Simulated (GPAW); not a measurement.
The system is InCo3N.

```
In Co N
1.0
     3.82710    0.00000    0.00000
     0.00000    3.82710    0.00000
     0.00000    0.00000    3.82710
In Co N
1 3 1
Cartesian
  0.0000 0.0000 0.0000
  0.0000 1.9136 1.9136
  1.9136 0.0000 1.9136
  1.9136 1.9136 0.0000
  1.9136 1.9136 1.9136
```

The cell comes from a database or a generator and needn't be the stable form of this composition.

Base run:

| Item | Value |
| --- | --- |
| Program | GPAW 26.7.0 |
| Functional | r2SCAN |
| Potentials or basis | GPAW PAW data sets (gpaw-data 1.2.1) |
| Cutoff | 800 eV |
| Basis | pw |
| k mesh | 5 × 5 × 5 |
| Occupations | fermi-dirac, width 0.05 eV |
| Spin | collinear spin, ferromagnetic start |
| Starting moments | [0.0, 2.0, 2.0, 2.0, 0.0] μB |

Its results: pressure 0.2 GPa; net moment 3.34 μB per cell; site moments In -0.04; Co +1.15; N +0.08 μB.

Problem. The run is repeated on the same cell with these changes: functional from r2SCAN to LDA; potentials or basis from GPAW PAW data sets (gpaw-data 1.2.1) to the program's PAW data sets (release 1.2.1) made for this functional. What comes out?

Solution. Pressure -12.9 GPa; net moment 2.30 μB per cell; site moments In -0.03; Co +0.77; N +0.04 μB.

Caveats: the PAW data sets were made with another functional, which shifts forces and pressure a little (some runs).

Not every run made on this cell is shown here.

Wall time of the runs with 5 atoms in the input: LDA band structure, 4 min; r2SCAN band structure, 8.6 min. They ran on one thread of Arm Neoverse V2. Each time covers all that its run computed. The hosts were shared with other jobs.
